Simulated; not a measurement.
# Computed properties of InAgS$_{2}$

```xyz
4
Lattice="1.8799 1.0854 6.4548 -1.8799 1.0854 6.4548 0.0000 -2.1708 6.4548" Properties=species:S:1:pos:R:3 pbc="T T T"
In    0.0000    0.0000    0.0000
Ag    0.0000    0.0000    9.6821
S     0.0000    0.0000   14.2327
S     0.0000    0.0000    5.1315
```

Atoms are numbered in the order listed.

The geometry is COD entry 7209342, unchecked; take it as a test cell.

No spin–orbit coupling, which matters for the heavy atoms here.

All numbers are computed: DFT, PBE, all-electron LAPW, scalar-relativistic; DFT, PBE, PAW with the program's default frozen-core files, scalar-relativistic.

For LAPW: a Γ-centred 8×8×8 k mesh, Fermi–Dirac smearing of 0.02 eV, basis error target 1 meV/atom, no spin polarisation. PAW takes a cutoff of 420 eV at this cell. The runs share mesh, smearing and spin set-up. Values come from LAPW unless marked.

```yaml
Pressure_at_this_cell: 7.18 GPa
Band_gap: 0.57 eV, indirect from the line Γ–S0 (0.343, -0.343, 0) to F (0.5, 0, 0.5)
Stress_xx_yy_zz_compression_positive: 7.02, 7.02, 7.49 GPa
Largest_force: 0.03699 Ha/bohr on S3
Smallest_direct_gap_on_the_path: 0.71 eV
Löwdin_charges_with_0.15_e_of_the_cell_spilling_out_of_the_atomic_basis_so_their_sizes_and_signs_hang_on_that_basis: In1 0.43, Ag2 0.58, S3 -0.43 e
Bader_charges_from_the_PAW_run: In1 +1.35, Ag2 +0.46, S3 -0.90 e
Volume_per_atom: 19.76 Å³
```

Cost: of two timed runs behind this (inputs of 4 atoms), the shorter took 53 s of wall time and the longer 74 s, on one thread (processor not recorded). The program was a development build.
